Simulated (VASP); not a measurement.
# CaO: 2 changes to a working input (RPA pressure from two volumes)

CaO, Fm-3m (no. 225), 2 atoms in the cell. PBE, RPA total energies; PAW potentials Ca_sv_GW, O_GW (PBE set).

This input works:

INCAR.step1:
```
ISMEAR = 0
SIGMA = 0.05
EDIFF = 1E-8
PREC = Accurate
LASPH = True
LREAL = False
LCHARG = False
ENCUT = 500
GGA = PE
LWAVE = True
ALGO = Normal
KPAR = 4
```

INCAR.step2:
```
ISMEAR = 0
SIGMA = 0.05
EDIFF = 1E-8
PREC = Accurate
LASPH = True
LREAL = False
LCHARG = False
ENCUT = 500
GGA = PE
ALGO = Eigenval
NELM = 1
LWAVE = False
PRECFOCK = Normal
LHFCALC = True
AEXX = 1.0
ALDAC = 0.0
AGGAC = 0.0
HFRCUT = -1
KPAR = 4
```

INCAR.step3:
```
ISMEAR = 0
SIGMA = 0.05
EDIFF = 1E-8
PREC = Accurate
LASPH = True
LREAL = False
LCHARG = False
ENCUT = 500
GGA = PE
ALGO = ACFDT
NOMEGA = 12
LWAVE = False
PRECFOCK = Normal
ESF_SPLINES = True
```

KPOINTS.step1:
```
Automatic mesh
0
Gamma
  6 6 6
  0 0 0
```

KPOINTS.step3:
```
Automatic mesh
0
Gamma
  2 2 2
  0 0 0
```

POSCAR.step1:
```
CaO
1.0
    0.0000000000      2.3792756956      2.3792756956
    2.3792756956      0.0000000000      2.3792756956
    2.3792756956      2.3792756956      0.0000000000
Ca O
1 1
Direct
    0.0000000000      0.0000000000      0.0000000000
    0.5000000000      0.5000000000      0.5000000000
```

POSCAR.step4:
```
CaO
1.0
    0.0000000000      2.4273548249      2.4273548249
    2.4273548249      0.0000000000      2.4273548249
    2.4273548249      2.4273548249      0.0000000000
Ca O
1 1
Direct
    0.0000000000      0.0000000000      0.0000000000
    0.5000000000      0.5000000000      0.5000000000
```

Commands (each step's output is kept before the next begins):
```
cat potpaw_PBE.64/Ca_sv_GW/POTCAR potpaw_PBE.64/O_GW/POTCAR > POTCAR
cp INCAR.step1 INCAR
cp KPOINTS.step1 KPOINTS
cp POSCAR.step1 POSCAR
mpirun -np 4 vasp_std > vasp.out
cp INCAR.step2 INCAR
mpirun -np 4 vasp_std > vasp.out
rm WAVECAR CHG
cp INCAR.step3 INCAR
cp KPOINTS.step3 KPOINTS
mpirun -np 4 vasp_std > vasp.out
rm WAVECAR CHG
cp INCAR.step1 INCAR
cp KPOINTS.step1 KPOINTS
cp POSCAR.step4 POSCAR
mpirun -np 4 vasp_std > vasp.out
cp INCAR.step2 INCAR
mpirun -np 4 vasp_std > vasp.out
rm WAVECAR CHG
cp INCAR.step3 INCAR
cp KPOINTS.step3 KPOINTS
mpirun -np 4 vasp_std > vasp.out
```

Change A:

```
(all steps)
- EDIFF = 1e-08
+ EDIFF = 0.01
```

Change B:

```
(steps 3 and 6)
- NOMEGA = 12
+ NOMEGA = 2
```

How does each of the changed runs end?

## Answer

- A: The run ends normally, but its results are wrong: RPA pressure 8.75 in place of -0.92 GPa. Loose self-consistency before the correlation step.
- B: The run ends normally, but its results are wrong: RPA pressure 10.68 in place of -0.92 GPa. Far too few frequency points.

The working inputs serve as the yardstick here. Their own meshes and cutoffs needn't be converged.

Cost: 4 timed runs behind this (inputs of 2 atoms) needed 2.2 min to 3.5 h of wall time each, on 4 MPI ranks of Intel Xeon Platinum 8488C (Sapphire Rapids). For example: PBE relaxation, 3.5 h. The hosts were shared, so the times are rough.
